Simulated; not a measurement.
The system is TiS2.

```xyz
3
Lattice="3.4120 0.0000 0.0000 -1.7060 2.9549 0.0000 0.0000 0.0000 5.6950" Properties=species:S:1:pos:R:3 pbc="T T T"
Ti    0.0000    0.0000    0.0000
S     1.7060    0.9850    4.2713
S     0.0000    1.9699    1.4238
```

Base run:

- Program: an electronic-structure code
- Functional: PBE0
- Potentials or basis: built-in PAW
- Cutoff: 420 eV (not typed: the program's choice for these potentials)
- k mesh: 6 × 6 × 4
- Occupations: fermi-dirac, width 0.05 eV
- Spin: no spin polarisation

Its results: band gap on the k mesh 1.20 eV, indirect (least direct gap 1.77 eV); pressure -1.3 GPa; largest force 0.528 eV/Å.

**Question.** The run is repeated on the same cell with these changes: functional from PBE0 to HSE06. What comes out?

**Answer.** Band gap on the k mesh 0.56 eV, indirect (least direct gap 1.15 eV); pressure -1.2 GPa; largest force 0.517 eV/Å.

Caveats: the PAW data sets come from PBE, with cores solved anew for the run's functional, which leaves a small shift of forces and pressure; the thresholds are loose for stress.

Wall time of the runs with 3 atoms in the input: PBE0 single point, 25 s; HSE06 band structure, 50 s. They ran on one NVIDIA H100 GPU, with 2 threads of AMD EPYC 7R13 (Zen 3). This isn't a like-for-like benchmark. The hosts were shared, so the times are rough. The program was a development build.
